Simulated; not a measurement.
## Equation of state of Al2ZnTe4 and its gap

A database entry relaxed whole under r2SCAN (I-4):

```yaml
crystal:
  lattice:
    - [-3.02026, 3.02026, 5.95692]
    - [3.02026, -3.02026, 5.95692]
    - [3.02026, 3.02026, -5.95692]
  atoms:
    - { symbol: Al, position: [0.50000, 0.50000, 0.00000] }
    - { symbol: Al, position: [0.75000, 0.25000, 0.50000] }
    - { symbol: Zn, position: [0.00000, 0.00000, 0.00000] }
    - { symbol: Te, position: [0.37301, 0.39471, 0.50420] }
    - { symbol: Te, position: [0.60529, 0.10949, 0.97830] }
    - { symbol: Te, position: [0.89051, 0.86881, 0.49580] }
    - { symbol: Te, position: [0.13119, 0.62699, 0.02170] }
```

The cell was scaled uniformly, its shape held, and the atoms relaxed at each volume with plane-wave PAW DFT (r2SCAN, 500 eV, 6×6×6 Γ-centred mesh, fermi-dirac occupations of width 0.020 eV; no spin, no spin-orbit coupling). One row is withheld.

```json
{"volume (Å³/atom)": "29.188", "energy over the lowest (meV/atom)": "13.7", "pressure (GPa)": "2.49", "gap over mesh and path (eV)": "1.962"}
{"volume (Å³/atom)": "29.809", "energy over the lowest (meV/atom)": "5.9", "pressure (GPa)": "1.57", "gap over mesh and path (eV)": "2.029"}
{"volume (Å³/atom)": "30.430", "energy over the lowest (meV/atom)": "1.4", "pressure (GPa)": "0.76", "gap over mesh and path (eV)": "2.092"}
{"volume (Å³/atom)": "31.051", "energy over the lowest (meV/atom)": "0.0", "pressure (GPa)": "0.01", "gap over mesh and path (eV)": "2.149"}
{"volume (Å³/atom)": "31.672", "energy over the lowest (meV/atom)": "?", "pressure (GPa)": "?", "gap over mesh and path (eV)": "?"}
{"volume (Å³/atom)": "32.293", "energy over the lowest (meV/atom)": "4.9", "pressure (GPa)": "-1.24", "gap over mesh and path (eV)": "2.084"}
{"volume (Å³/atom)": "32.914", "energy over the lowest (meV/atom)": "10.8", "pressure (GPa)": "-1.76", "gap over mesh and path (eV)": "2.023"}
```

Problem. Fit the pressures of the other rows to the third-order Birch-Murnaghan form.

Solution. With f = [(V₀/V)^(2/3) − 1]/2 and P = 3B₀f(1 + 2f)^(5/2)[1 + 3(B₀′ − 4)f/2], least squares gives V₀ = 31.06 Å³ an atom, B₀ = 34.8 GPa and B₀′ = 4.5; the rows miss the fit by less than 0.01 GPa. The slope of the energies differs from these pressures by less than 0.05 GPa.

Problem. How does the gap move with volume?

Solution. It runs from 1.96 eV at the smallest volume to 2.02 eV at the largest, not along one parabola: a band edge changes its place in the zone on the way, so no one slope is given.

Problem. What does the withheld row hold?

Solution. The fit gives -0.65 GPa at 31.672 Å³; the run gave -0.64 GPa and 1.3 meV an atom. Its gap is 2.131 eV.

Caveats: the shape of the cell was held, so B₀ is an upper bound where the axes differ in stiffness; 0 K, fixed nuclei; the symmetry was kept, and this need not be the phase that is stable at 0 K; one mesh for all volumes; r2SCAN gaps lie as a rule under measured ones; no spin-orbit coupling, which narrows gaps of heavier elements; pressure is positive in compression.

Timing: 8 timed runs behind this (inputs of 7 atoms) took 40 to 82 s of wall time each (median 66 s), on 2 threads of AMD EPYC 9R45 (Zen 5). Launch command: `dft run input.yaml --threads 2 --pin off --max-ram 5632MiB --backend cpu --events-out ev --progress --plain --runs-dir out`. The hosts were shared with other jobs. The program was a development build.
